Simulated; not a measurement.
# AlPt3: from the listed structure to its properties

The task, for AlPt3: relax cell and atoms.

Method: DFT PBE, scalar-relativistic, plane waves, PAW.

It takes space group Pm-3m (No. 221, cubic). The conventional cell has a = 3.890 Å, b = 3.890 Å, c = 3.890 Å, α = 90.00°, β = 90.00°, γ = 90.00°. Al (site symmetry m-3m) has 12 Pt at 2.75 Å as nearest neighbours. Pt (site symmetry 4/mmm) is surrounded by 4 Al at 2.75 Å and 8 Pt at 2.75 Å.

Coordinates:

```cif
data_structure
_symmetry_space_group_name_H-M 'P 1'
_symmetry_Int_Tables_number 1
_cell_length_a 3.8899
_cell_length_b 3.8899
_cell_length_c 3.8899
_cell_angle_alpha 90.000
_cell_angle_beta 90.000
_cell_angle_gamma 90.000
_cell_volume 58.86
loop_
_atom_site_label
_atom_site_type_symbol
_atom_site_fract_x
_atom_site_fract_y
_atom_site_fract_z
_atom_site_occupancy
Al1 Al 0.00000 0.00000 0.00000 1
Pt1 Pt 0.00000 0.50000 0.50000 1
Pt2 Pt 0.50000 0.50000 0.00000 1
Pt3 Pt 0.50000 0.00000 0.50000 1
```

Source of the structure: the Materials Project (structure only).

The structure above is the start of the run; the results belong to its end.

```
                                                               quantity                                                                      value
                                                           relaxed cell  a = 3.919 Å, b = 3.919 Å, c = 3.919 Å, α = 90.00°, β = 90.00°, γ = 90.00°
                                                   space group (0.01 Å)                                                            Pm-3m (No. 221)
                                                                 volume                                                              15.05 Å³/atom
formation energy (elements from runs with the same settings, not shown)                                                              -0.68 eV/atom
```

The cell grew by 2.3 % in volume on relaxing. The runs treat Pt without spin-orbit coupling.

**Question.** Which input and command would start the relaxation behind these results?

A: The one used for the relaxation. It is one of several that fit.

The input, input.yaml:

```yaml
crystal:
  lattice:
    - [3.88993174, 0.0, 0.0]
    - [0.0, 3.88993174, 0.0]
    - [0.0, 0.0, 3.88993174]
  atoms:
    - { symbol: Al, position: [0.0, 0.0, 0.0] }
    - { symbol: Pt, position: [0.0, 0.5, 0.5] }
    - { symbol: Pt, position: [0.5, 0.5, 0.0] }
    - { symbol: Pt, position: [0.5, 0.0, 0.5] }
basis:
  ecutwfc: 420
kpoints:
  mp_grid: { grid: [12, 12, 12] }
hamiltonian:
  xc: pbe
scf:
  occupations: { method: gaussian, width: 0.1 }
output:
  forces: true
  stress: true
  eigenvalues: true
relax:
  adjacent_minimum: "off"
  f_tol: 0.005
  max_steps: 80
  cell: { stress_tol: 0.05 }
```

Run with:

```bash
> dft run input.yaml --threads 1 --pin off --max-ram 2560MiB --backend cpu --events-out ev --progress --plain --runs-dir out
```

Wall-clock times with 4 atoms in the input: PBE single point, 1.2 s; PBE cell relaxation, 24 s. They ran on one thread of Intel Xeon Platinum 8559C (Emerald Rapids). This isn't a like-for-like benchmark. The hosts were shared, and the program was a development build.
